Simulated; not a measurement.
LaSb:

```
La Sb
1.0
     0.00000    3.24500    3.24500
     3.24500    0.00000    3.24500
     3.24500    3.24500    0.00000
La Sb
1 1
Direct
  0.00000 0.00000 0.00000
  0.50000 0.50000 0.50000
```

- Program: an electronic-structure code
- Task: relaxation of cell and atoms
- Functional: PBEsol
- Dispersion: D4
- Potentials or basis: built-in PAW
- Cutoff: 420 eV (not typed: the program's choice for these potentials)
- k mesh: 7 × 7 × 7
- Occupations: fermi-dirac, width 0.05 eV
- Spin: no spin polarisation

At the start: volume 34.17 Å³/atom.

**Question.** Where does the relaxation end?

**Answer.** It ends after 5 steps and the volume is 32.95 Å³/atom (-3.6 %); space group Fm-3m (No. 225, to 0.05 Å).

Step by step:
| step | energy change (eV) | largest force (eV/Å) | volume (Å³) |
| --- | --- | --- | --- |
| 1 | 0.0000 | 0.0000 | 68.34 |
| 2 | -0.0085 | 0.0000 | 64.27 |
| 3 | -0.0161 | 0.0000 | 65.99 |
| 4 | -0.0162 | 0.0000 | 65.90 |
| 5 | -0.0159 | 0.0000 | 65.90 |

Final structure:
```cif
data_structure
_symmetry_space_group_name_H-M 'P 1'
_symmetry_Int_Tables_number 1
_cell_length_a 4.5339
_cell_length_b 4.5339
_cell_length_c 4.5339
_cell_angle_alpha 60.000
_cell_angle_beta 60.000
_cell_angle_gamma 60.000
_cell_volume 65.90
loop_
_atom_site_label
_atom_site_type_symbol
_atom_site_fract_x
_atom_site_fract_y
_atom_site_fract_z
_atom_site_occupancy
La1 La 0.00000 0.00000 0.00000 1
Sb1 Sb 0.50000 0.50000 0.50000 1
```

Caveat: the plane-wave basis is chosen anew once the cell has moved, so the energies of steps on either side of that aren't comparable; the PAW data sets come from PBE, with cores solved anew for the run's functional, which leaves a small shift of forces and pressure.

The PBEsol+D4 cell relaxation behind this (2 atoms in its input) took 2.4 s of wall time on 2 threads of Intel Xeon 6975P-C (Granite Rapids), with a peak memory of 0.43 GiB. Command: `dft run input.yaml --threads 2 --pin off --max-ram 5632MiB --backend cpu --events-out ev --progress --plain --runs-dir out`. The host was shared, and the program was a development build.
